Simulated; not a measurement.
## Relaxing SrC2

All numbers below come from an electronic-structure code, DFT r2SCAN, scalar-relativistic, plane waves, PAW. Run with 500 eV cutoff, 6×6×4 k-mesh, Gaussian smearing of 0.02 eV, no spin polarisation.

What was changed: relaxed at 4 GPa.

Command:

```bash
dft run input.yaml --threads 1 --pin off --max-ram 2560MiB --backend cpu --events-out ev --progress --plain --runs-dir out
```

Input:

```yaml
crystal:
  lattice:
    - [3.4324116773, -2.1746051792, 0.0083745195]
    - [3.4324116773, 2.1746051792, 0.0083745195]
    - [-2.1988178931, 0.0, 7.1788919447]
  atoms:
    - { symbol: Sr, position: [0.8221993823, 0.1778006177, 0.25] }
    - { symbol: Sr, position: [0.1778006177, 0.8221993823, 0.75] }
    - { symbol: C, position: [0.1354685922, 0.4250125707, 0.0557393456] }
    - { symbol: C, position: [0.5749874293, 0.8645314078, 0.4442606544] }
    - { symbol: C, position: [0.8645314078, 0.5749874293, 0.9442606544] }
    - { symbol: C, position: [0.4250125707, 0.1354685922, 0.5557393456] }
basis:
  ecutwfc: 500
kpoints:
  mp_grid: { grid: [6, 6, 4] }
hamiltonian:
  xc: r2scan
scf:
  occupations: { method: gaussian, width: 0.02 }
output:
  forces: true
  stress: true
  eigenvalues: true
relax:
  adjacent_minimum: "off"
  f_tol: 0.008
  max_steps: 50
  cell: { stress_tol: 0.08, p_target: 4.0 }
```

F is the free energy. Steps run on the plane waves of an earlier cell, but the last one, and at times one on the way, on a freshly chosen basis, so a repeated geometry can differ a little in energy. The relaxation lowers the enthalpy F + PV at the target pressure, so F itself can rise.

Steps:

| step | F − F(1) (eV) | largest force component (eV/Å) | V (Å³/atom) | P (GPa) |
| --- | --- | --- | --- | --- |
| 1 | 0.0000 | 1.247 | 17.875 | 6.28 |
| 2 | -0.0342 | 0.232 | 17.926 | 3.80 |
| 3 | -0.0452 | 0.092 | 17.936 | 3.97 |
| 4 | -0.0489 | 0.032 | 17.948 | 3.93 |
| 5 | -0.0483 | 0.016 | 17.941 | 3.94 |
| 6 | -0.0419 | 0.045 | 17.891 | 3.98 |
| 7 | -0.0431 | 0.007 | 17.899 | 3.99 |
| 8 | -0.0431 | 0.007 | 17.899 | 3.99 |

Relaxed structure:

```
CELL_PARAMETERS angstrom
3.43115 -2.17990 0.03875
3.43115 2.17990 0.03875
-2.13442 0.00000 7.15490
ATOMIC_POSITIONS crystal
Sr 0.82762 0.17238 0.25000
Sr 0.17238 0.82762 0.75000
C 0.14259 0.42737 0.05454
C 0.57263 0.85741 0.44546
C 0.85741 0.57263 0.94546
C 0.42737 0.14259 0.55454
```

The structure is monoclinic, space group C2/c (No. 15). The conventional cell has a = 6.863 Å, b = 4.360 Å, c = 7.466 Å, α = 90.00°, β = 105.96°, γ = 90.00°. Sr (site symmetry 2) is surrounded by 8 C at 2.71 to 2.91 Å. Around C (site symmetry 1) lie 1 C at 1.25 Å.

The run converged. The run took 2.4 min on 1 thread of Arm Neoverse V1, with other jobs on the host, peak memory 0.65 GiB.